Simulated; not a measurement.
A 3-atom cell of Cs2O started from a crystallographic database was relaxed with 3 functionals in a PAW code, cell and atoms free, the symmetry of the start kept (meshes: PBE 6×6×6, r2SCAN 6×6×6, PBEsol 6×6×6). Spin-unpolarised throughout; all numbers are computed.

The PBEsol result:
```cif
data_structure
_symmetry_space_group_name_H-M 'R-3m:H'
_symmetry_Int_Tables_number 166
_cell_length_a 4.1087
_cell_length_b 4.1087
_cell_length_c 21.0301
_cell_angle_alpha 90.000
_cell_angle_beta 90.000
_cell_angle_gamma 120.000
_cell_volume 307.45
loop_
_atom_site_label
_atom_site_type_symbol
_atom_site_symmetry_multiplicity
_atom_site_Wyckoff_symbol
_atom_site_fract_x
_atom_site_fract_y
_atom_site_fract_z
_atom_site_occupancy
Cs1 Cs 6 c 0.00000 0.00000 0.26152 1
O1 O 3 a 0.00000 0.00000 0.00000 1
```

The symmetry is R-3m (No. 166, trigonal); a = 4.109 Å, c = 21.030 Å in the conventional setting, 34.16 Å³ an atom. Cs is surrounded by 3 O at 2.81 Å; O is surrounded by 6 Cs at 2.81 Å.

(1) How does the cell change with r2SCAN?

(2) What lattice does PBE give?

(3) Held at the r2SCAN cell, what mean stress does PBE find, and does its sign point to its own minimum?

## Answers

(1) a = 4.188 Å, c = 20.270 Å; the volume differs by +0.1 % from PBEsol's. Around Cs lie 3 O at 2.85 Å; around O lie 6 Cs at 2.85 Å.

(2) a = 4.252 Å, c = 22.587 Å; the volume differs by +15.0 % from PBEsol's. Cs is surrounded by 3 O at 2.88 Å; O is surrounded by 6 Cs at 2.88 Å.

(3) Yes. PBE +0.85 GPa, and its relaxed volume is +14.9 % from r2SCAN's. Compression counts positive, so a positive stress asks for a larger cell.

Wall time of the runs with 3 atoms in the input: PBE band structure, 4.4 s; PBE relaxation, 25 s; PBEsol relaxation, 26 s; r2SCAN relaxation, 59 s. They ran on 2 threads of Intel Xeon Platinum 8375C (Ice Lake). Launch command: `dft run input.yaml --threads 2 --pin off --max-ram 2211MiB --backend cpu --events-out ev --progress --plain --runs-dir out`. The times give a sense of scale, and aren't a controlled comparison. The hosts were shared, and the program was a development build.
